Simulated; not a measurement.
LuN:

```
Lu N
1.0
     0.00000    2.38300    2.38300
     2.38300    0.00000    2.38300
     2.38300    2.38300    0.00000
Lu N
1 1
Direct
  0.00000 0.00000 0.00000
  0.50000 0.50000 0.50000
```

```yaml
Program: an electronic-structure code
Task: relaxation of cell and atoms
Functional: RPBE
Potentials_or_basis: all-electron LAPW, scalar-relativistic
Basis_error_allowed: 0.001 eV/atom
k_mesh: 10 × 10 × 10
Occupations: fermi-dirac, width 0.05 eV
Spin: no spin polarisation
```

At the start: volume 13.53 Å³/atom.

Q: Where does the relaxation end?

A: Over 5 steps the energy falls by 3.6 meV/atom and the volume is 13.85 Å³/atom (+2.3 %); space group Fm-3m (No. 225, to 0.05 Å).

The path:
```csv
step,energy change (eV),largest force (eV/Å),volume (Å³)
1,0.0000,0.0000,27.06
2,-0.0048,0.0000,28.07
3,-0.0073,0.0000,27.70
4,-0.0073,0.0000,27.69
5,-0.0073,0.0000,27.69
```

Final structure:
```
Lu N
1.0
     0.00000    2.40122    2.40122
     2.40122    0.00000    2.40122
     2.40122    2.40122    0.00000
Lu N
1 1
Direct
  0.00000 0.00000 0.00000
  0.50000 0.50000 0.50000
```

Run time: the RPBE cell relaxation behind this (2 atoms in its input) took 46 s of wall time on one thread of Arm Neoverse V1, with a peak memory of 0.35 GiB. Command: `dft run input.yaml --threads 1 --pin off --max-ram 3072MiB --backend cpu --events-out ev --progress --plain --runs-dir out`. The host was shared, and the program was a development build.
